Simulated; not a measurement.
**Ti3Al (P6_3/mmc), a sublattice moved along a line**

Method: DFT PBEsol, scalar-relativistic, plane waves, PAW. The runs took a 420 eV cutoff, a Γ-centred 12×12×10 mesh and Gaussian smearing (0.15 eV). No spin polarisation. Energies are free energies at this smearing, counted from the undisturbed cell; pressure is positive in compression.

The starting cell (relaxed at this level; it needn't be the usual structure):

```
CELL_PARAMETERS angstrom
5.68780 0.00000 0.00000
-2.84390 4.92578 0.00000
0.00000 0.00000 4.60772
ATOMIC_POSITIONS crystal
Ti 0.83031 0.16969 0.25000
Ti 0.66062 0.83031 0.75000
Ti 0.83031 0.66062 0.25000
Ti 0.16969 0.83031 0.75000
Ti 0.33938 0.16969 0.25000
Ti 0.16969 0.33938 0.75000
Al 0.33333 0.66667 0.25000
Al 0.66667 0.33333 0.75000
```

Every Ti atom is moved by x along the Cartesian unit vector (0.577, 0.577, 0.577); the cell and all other atoms stay fixed. The cell is metallic on the mesh throughout.

**Question.** Over the sampled range (-0.1000 to 0.0750), is the undisturbed cell the lowest point?

**Answer.** Yes, every other sampled point lies higher.

The scan:

| x (Å) | ΔE (meV/cell) |
| --- | --- |
| -0.1000 | 77.1 |
| -0.0500 | 19.2 |
| 0.0000 | 0.0 |
| 0.0250 | 4.8 |
| 0.0750 | 43.3 |

Cost: 5 of the runs behind this (PBEsol single point; inputs of 8 atoms) took 6.1 to 62 s of wall time each (median 58 s), on 2 threads of AMD EPYC 9R45 (Zen 5). Launch command: `dft run input.yaml --threads 2 --pin off --max-ram 5120MiB --backend cpu --events-out ev --progress --plain --runs-dir out`. The hosts were shared, so the times are rough. The program was a development build.
